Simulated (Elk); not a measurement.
GdSn₃: computed DOS

Space group Pm-3m (No. 221). a = 4.670 Å, b = 4.670 Å, c = 4.670 Å, α = 90.00°, β = 90.00°, γ = 90.00°
| atom | site | symmetry | x | y | z |
| --- | --- | --- | --- | --- | --- |
| Gd | 1a | m-3m | 0.0000 | 0.0000 | 0.0000 |
| Sn | 3c | 4/mm.m | 0.0000 | 0.5000 | 0.5000 |

The runs use the primitive cell with vectors (4.670, 0.000, 0.000), (0.000, 4.670, 0.000), (0.000, 0.000, 4.670) Å, to which the k mesh refers.

The cell comes from COD entry 1523859, which wasn't checked; take it as a given geometry.

Where the f shell is localised, expect the real compound to differ from this run without U.

Runs of this kind can end on a higher state of the open shell or of the magnetic order, so this needn't be the ground state of the method.

Spin–orbit coupling is left out, though it moves levels of the heavy atoms by tenths of an eV or more.

These are results of DFT, PBE, all-electron APW+lo, Dirac cores, scalar-relativistic bands in Elk 11.2.3 with local patches, not measurements.

The runs use a Γ-centred 7×7×7 k mesh, Fermi–Dirac smearing of 0.0544 eV, R·Kmax = 8 on the mean sphere radius, lmax = 10, spin-polarised from start moments Gd1 up, ending with a cell moment of 6.72 μB; no run of a second program bears this one out, and levels, gaps and moments can depend on Elk's basis and start.

Question: Which of the resolved shells contributes most within 0.3 eV of the Fermi level?

Answer: Gd f, with 59 % of all states there; Sn p follows with 12 %.

Question: Where is the centre of the filled Gd f states between -15 eV and the top of the filled states?

Answer: -4.21 eV from the Fermi level.

Question: Tabulate the density of states.

Answer: States per eV and cell, averaged over 0.6 eV, from -9.6 to 5.9 eV, with energies (bin centres) from the Fermi level; empty bins are left out. The partial columns, the largest 4 alone, are parts inside the muffin-tin spheres by angular momentum, or the part between the spheres (interstitial), summed over atoms of an element and both spins.
```json
{"E (eV)": "-9.4", "spin-up": "0.54", "spin-down": "0.54", "Gd f": "0.00", "interstitial": "0.46", "Sn p": "0.04", "Gd d": "0.00"}
{"E (eV)": "-8.8", "spin-up": "0.46", "spin-down": "0.48", "Gd f": "0.00", "interstitial": "0.40", "Sn p": "0.05", "Gd d": "0.01"}
{"E (eV)": "-8.2", "spin-up": "0.37", "spin-down": "0.35", "Gd f": "0.00", "interstitial": "0.30", "Sn p": "0.04", "Gd d": "0.01"}
{"E (eV)": "-7.6", "spin-up": "0.80", "spin-down": "0.77", "Gd f": "0.00", "interstitial": "0.62", "Sn p": "0.08", "Gd d": "0.02"}
{"E (eV)": "-7.1", "spin-up": "0.99", "spin-down": "1.02", "Gd f": "0.01", "interstitial": "0.76", "Sn p": "0.09", "Gd d": "0.04"}
{"E (eV)": "-6.5", "spin-up": "0.69", "spin-down": "0.69", "Gd f": "0.01", "interstitial": "0.51", "Sn p": "0.08", "Gd d": "0.03"}
{"E (eV)": "-5.9", "spin-up": "0.53", "spin-down": "0.51", "Gd f": "0.02", "interstitial": "0.36", "Sn p": "0.06", "Gd d": "0.03"}
{"E (eV)": "-5.3", "spin-up": "0.33", "spin-down": "0.34", "Gd f": "0.03", "interstitial": "0.21", "Sn p": "0.03", "Gd d": "0.02"}
{"E (eV)": "-4.8", "spin-up": "4.65", "spin-down": "0.08", "Gd f": "4.42", "interstitial": "0.18", "Sn p": "0.07", "Gd d": "0.01"}
{"E (eV)": "-4.2", "spin-up": "7.89", "spin-down": "0.41", "Gd f": "7.37", "interstitial": "0.53", "Sn p": "0.27", "Gd d": "0.03"}
{"E (eV)": "-3.6", "spin-up": "0.82", "spin-down": "0.75", "Gd f": "0.08", "interstitial": "0.81", "Sn p": "0.47", "Gd d": "0.06"}
{"E (eV)": "-3.0", "spin-up": "1.28", "spin-down": "1.17", "Gd f": "0.04", "interstitial": "1.29", "Sn p": "0.81", "Gd d": "0.14"}
{"E (eV)": "-2.4", "spin-up": "1.43", "spin-down": "1.41", "Gd f": "0.03", "interstitial": "1.48", "Sn p": "0.90", "Gd d": "0.25"}
{"E (eV)": "-1.9", "spin-up": "1.23", "spin-down": "1.33", "Gd f": "0.04", "interstitial": "1.25", "Sn p": "0.74", "Gd d": "0.24"}
{"E (eV)": "-1.3", "spin-up": "0.79", "spin-down": "0.83", "Gd f": "0.04", "interstitial": "0.75", "Sn p": "0.47", "Gd d": "0.15"}
{"E (eV)": "-0.7", "spin-up": "0.93", "spin-down": "1.10", "Gd f": "0.13", "interstitial": "0.89", "Sn p": "0.56", "Gd d": "0.21"}
{"E (eV)": "-0.1", "spin-up": "0.87", "spin-down": "1.81", "Gd f": "0.87", "interstitial": "0.87", "Sn p": "0.53", "Gd d": "0.22"}
{"E (eV)": "0.5", "spin-up": "0.97", "spin-down": "9.25", "Gd f": "8.36", "interstitial": "0.91", "Sn p": "0.47", "Gd d": "0.24"}
{"E (eV)": "1.0", "spin-up": "1.49", "spin-down": "3.03", "Gd f": "2.06", "interstitial": "1.06", "Sn p": "0.62", "Gd d": "0.43"}
{"E (eV)": "1.6", "spin-up": "1.62", "spin-down": "1.58", "Gd f": "0.30", "interstitial": "1.22", "Sn p": "0.59", "Gd d": "0.72"}
{"E (eV)": "2.2", "spin-up": "1.94", "spin-down": "1.42", "Gd f": "0.09", "interstitial": "1.31", "Sn p": "0.48", "Gd d": "1.11"}
{"E (eV)": "2.8", "spin-up": "1.93", "spin-down": "1.85", "Gd f": "0.05", "interstitial": "1.48", "Sn p": "0.52", "Gd d": "1.28"}
{"E (eV)": "3.3", "spin-up": "1.77", "spin-down": "2.25", "Gd f": "0.04", "interstitial": "1.60", "Sn p": "0.72", "Gd d": "1.17"}
{"E (eV)": "3.9", "spin-up": "1.50", "spin-down": "1.89", "Gd f": "0.03", "interstitial": "1.41", "Sn p": "0.74", "Gd d": "0.77"}
{"E (eV)": "4.5", "spin-up": "1.23", "spin-down": "1.51", "Gd f": "0.02", "interstitial": "1.09", "Sn p": "0.74", "Gd d": "0.55"}
{"E (eV)": "5.1", "spin-up": "1.48", "spin-down": "1.35", "Gd f": "0.02", "interstitial": "1.09", "Sn p": "0.83", "Gd d": "0.54"}
{"E (eV)": "5.7", "spin-up": "1.24", "spin-down": "1.24", "Gd f": "0.03", "interstitial": "0.87", "Sn p": "0.77", "Gd d": "0.58"}
```

Timing: the Elk run behind this (4 atoms in its input) needed 12 min on one thread (processor not recorded).
